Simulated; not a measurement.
# Band structure of CsH

```
CELL_PARAMETERS angstrom
0.00000 3.19125 3.19125
3.19125 0.00000 3.19125
3.19125 3.19125 0.00000
ATOMIC_POSITIONS crystal
Cs 0.00000 0.00000 0.00000
H 0.50000 0.50000 0.50000
```

Atom numbers follow the list: Cs1, H2.

The cell is the one relaxed in the Materials Project (mp-1057286), not relaxed further here; entries there can be hypothetical.

Spin–orbit coupling is left out, though it moves levels of the heavy atoms by tenths of an eV or more.

All numbers below come from DFT, r2SCAN, all-electron LAPW, scalar-relativistic.

Numerical set-up: a Γ-centred 7×7×7 k mesh, Fermi–Dirac smearing of 0.02 eV, basis error target 0.5 meV/atom, no spin polarisation.

Points in fractions of the reciprocal vectors of this cell: Γ (0, 0, 0), X (0.5, 0, 0.5), U (0.625, 0.25, 0.625), K (0.375, 0.375, 0.75), L (0.5, 0.5, 0.5), W (0.5, 0.25, 0.75). The path joins them by straight lines in the order Γ–X–U–K–Γ–L–W–X; legs that retrace an earlier one aren't tabulated. Energies are in eV from the top of the valence band.

(1) List the levels at W between -5 and 5 eV.

(2) List the levels at U between -5 and 5 eV.

(3) List the levels at X between -5 and 5 eV.

(4) What is the band gap?

## Answers

(1) -0.71, 4.57 (×2).

(2) -0.75, 3.83.

(3) -1.13, 3.52.

(4) 2.68 eV, direct at L (0.5, 0.5, 0.5).

The run behind this (2 atoms in its input) needed 7.6 s on one thread of Arm Neoverse V2, with a peak memory of 0.26 GiB. The command was `dft run input.yaml --threads 1 --pin off --max-ram 2048MiB --backend cpu --events-out ev --progress --plain --runs-dir out`. The host was shared, so the time is rough. The program was a development build.
